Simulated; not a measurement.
**All-electron card of NbH₂**

```
CELL_PARAMETERS angstrom
0.00000 2.28150 2.28150
2.28150 0.00000 2.28150
2.28150 2.28150 0.00000
ATOMIC_POSITIONS crystal
Nb 0.00000 0.00000 0.00000
H 0.25000 0.25000 0.25000
H 0.75000 0.75000 0.75000
```

Atom numbers follow the list: Nb1, H2, H3.

The cell is COD entry 9009022, as deposited and not checked against the literature; nothing was relaxed.

Spin polarisation is left out, and whether a magnetic state lies lower isn't shown here.

All numbers are computed: DFT, PBE, all-electron LAPW, scalar-relativistic; DFT, PBE, PAW with the program's default frozen-core files, scalar-relativistic.

For LAPW: a Γ-centred 15×15×15 k mesh, Fermi–Dirac smearing of 0.03 eV, basis error target 1 meV/atom, no spin polarisation. PAW takes a cutoff of 420 eV at this cell. The runs share mesh, smearing and spin set-up. Values come from LAPW unless marked.

| Item | Value |
| --- | --- |
| Density of states at the Fermi level (0.2 eV bin) | 0.97 states/eV per cell |
| Volume per atom | 7.92 Å³ |

Question: Löwdin charges (with 0.04 e of the cell spilling out of the atomic basis, so their sizes and signs hang on that basis): what does the calculation give?

Answer: Nb1 0.24, H2 -0.10 e.

Question: Band gap: what does the calculation give?

Answer: none: with an odd electron count and no spin polarisation the bands can't all be full, a metal in this set-up (spin order or a larger cell could open a gap).

Question: Give the computed value. Bader charges (from the PAW run).

Answer: Nb1 +1.26, H2 -0.63 e.

Question: Predict this quantity. Pressure at this cell.

Answer: -4.1 kbar.

Run times: of two timed runs behind this (inputs of 3 atoms), the shorter took 20 s of wall time and the longer 23 s, on one thread (processor not recorded). Launch command: `dft run input.yaml --threads 1 --pin off --max-ram 3072MiB --backend cpu --events-out ev --progress --plain --runs-dir out`. The program was a development build.
